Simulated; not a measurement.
Computed with DFT PBE, scalar-relativistic, plane waves, PAW.

Settings: cutoff 420 eV, Γ-centred mesh 9×9×6 on the computed 4-atom cell, Gaussian smearing of 0.02 eV; no spin polarisation.

```xyz
4
Lattice="3.9090 -0.0387 0.0157 -1.9880 3.3687 -0.0158 0.0213 -0.0124 5.3258" Properties=species:S:1:pos:R:3 pbc="T T T"
Li   -0.0117   -0.0227    2.5486
C     1.9677    1.0835    2.0548
C     1.9952    1.1114    3.4468
Au    1.9108    1.1005   -0.0458
```

(1) Is this geometry at equilibrium? Which atom feels the largest force?

(2) Give all forces and the stress.

Spin–orbit coupling is left out, which can shift energies with elements as heavy as these.

Results:

(1) It isn't. Atom 3 (C) feels (-0.35, -0.23, -10.37) eV/Å, 10.379 eV/Å in size.

(2)
| atom | Fx | Fy | Fz |
| --- | --- | --- | --- |
| Li1 | 0.075 | 0.074 | 0.035 |
| C2 | -0.017 | 0.149 | 6.389 |
| C3 | -0.353 | -0.228 | -10.371 |
| Au4 | 0.294 | 0.004 | 3.947 |
Stress (GPa, compression positive):
```
 -0.33  -0.04  -1.12
 -0.04   0.22  -0.62
 -1.12  -0.62 -17.49
```

Run time: the PBE single point behind this (4 atoms in its input) took 67 s of wall time on one thread (processor not recorded). Launch command: `dft run input.yaml --threads 1 --pin off --max-ram 1331MiB --backend cpu --events-out ev --progress --plain --runs-dir out`. The program was a development build.
